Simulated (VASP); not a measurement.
Set up this calculation in VASP 6.6.1, as an ASE script.

| Item | Value |
| --- | --- |
| Task | relaxation of cell and atoms |
| Functional | BEEF-vdW |
| Potentials or basis | VASP PAW PBE potentials, release 64 (Sc_sv, S) |
| Cutoff | 600 eV |
| k mesh | 9 × 9 × 9 |
| Occupations | tetrahedron |
| Spin | no spin polarisation |
| Optimiser | BFGSLineSearch |
| Further INCAR settings | ALGO = Normal; EDIFF = 1.00e-06 |

ScS:

```xyz
2
Lattice="-0.0509 2.5346 2.6133 2.6007 -0.0511 2.6134 2.5510 2.4850 -0.0013" Properties=species:S:1:pos:R:3 pbc="T T T"
Sc    2.5504    2.4843    2.6127
S     0.0000    0.0000    0.0000
```

The cell isn't the ideal one: cell strained at random at fixed volume.

These files were run (other wordings do the same):

run.py

```python
from ase import Atoms
from ase.calculators.vasp import Vasp
from ase.filters import UnitCellFilter
from ase.optimize import BFGSLineSearch

atoms = Atoms(
    ['Sc', 'S'],
    cell=[[-0.050938, 2.534609, 2.613299], [2.600705, -0.051064, 2.613426], [2.550981, 2.485012, -0.001341]],
    scaled_positions=[[0.5, 0.5, 0.5], [0.0, 0.0, 0.0]],
    pbc=True,
)
calc = Vasp(
    directory='calc',
    xc='beef-vdw',
    pp='PBE',
    setups='recommended',
    prec='Accurate',
    encut=600,
    ediff=1e-06,
    ismear=-5,
    sigma=0.05,
    lreal=False,
    lasph=True,
    nelm=100,
    algo='Normal',
    isif=2,
    lwave=False,
    lcharg=False,
    lmaxmix=6,
    kpts=[9, 9, 9],
    gamma=True,
)
atoms.calc = calc
opt = BFGSLineSearch(UnitCellFilter(atoms), trajectory='relax.traj')
converged = opt.run(fmax=0.02, steps=40)
print('converged:', converged)

print('energy (eV):', atoms.get_potential_energy())
print('free energy (eV):', atoms.get_potential_energy(force_consistent=True))
print('forces (eV/A):')
print(atoms.get_forces())
print('stress (eV/A^3, Voigt):', atoms.get_stress())
print('Fermi level (eV):', calc.get_fermi_level())
print('cell (A, degrees):', atoms.cell.cellpar())
print('volume (A^3):', atoms.get_volume())
print('scaled positions:')
print(atoms.get_scaled_positions())
```

Potentials or basis: VASP PAW PBE potentials, release 64 (Sc_sv, S).

Command:

```console
$ python run.py
```

Results of the run:

```
Relaxed volume                         : 17.90 Å³/atom
Relaxed cell                           : a = 3.699 Å, b = 3.699 Å, c = 3.691 Å, α = 60.07°, β = 60.08°, γ = 60.15°
Space group after relaxing (to 0.05 Å) : Fm-3m (No. 225)
Energy gained by relaxing              : 17.7 meV/atom
Ionic steps                            : 6
Pressure after relaxing                : 0.0 GPa
Band gap on the k mesh                 : none (metal or under the smearing width)
```

Caveat: the PAW data sets were made with another functional, which shifts forces and pressure a little; tetrahedron occupations give inexact forces and stress in metals.

It took 14 min on 1 thread of Intel(R) Xeon(R) 6975P-C (Granite Rapids) (shared host), peak memory 0.53 GiB.
